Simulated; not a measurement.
## Telling polymorphs of BeH4NF3 apart by 9Be

Method: Kohn–Sham DFT, PBE, plane waves and PAW, scalar-relativistic, 420 eV cutoff. Q(9Be) = 52.88 mb, I = 3/2. The cells come from the Materials Project (computed, not necessarily observed phases), with the atoms as given. Forces reach 0.4 eV/Å in them. Spin–orbit coupling is left out.

Q: Rank the structures by their largest 9Be |C_Q|, smallest first.
A. Pc, 36 atoms in the cell run; Be sites: (1) 4 F at 1.49–1.61 Å. (2) 4 F at 1.49–1.61 Å.
B. P2_12_12_1, 36 atoms in the cell run; Be site: 3 F at 1.47–1.49 Å

A: A (0.583 MHz), B (1.51 MHz).

Cost: of two timed runs behind this (inputs of 36 atoms), the shorter took 1.7 min of wall time and the longer 2.1 min, on one thread of Arm Neoverse V1. The hosts were shared, and the program was a development build.
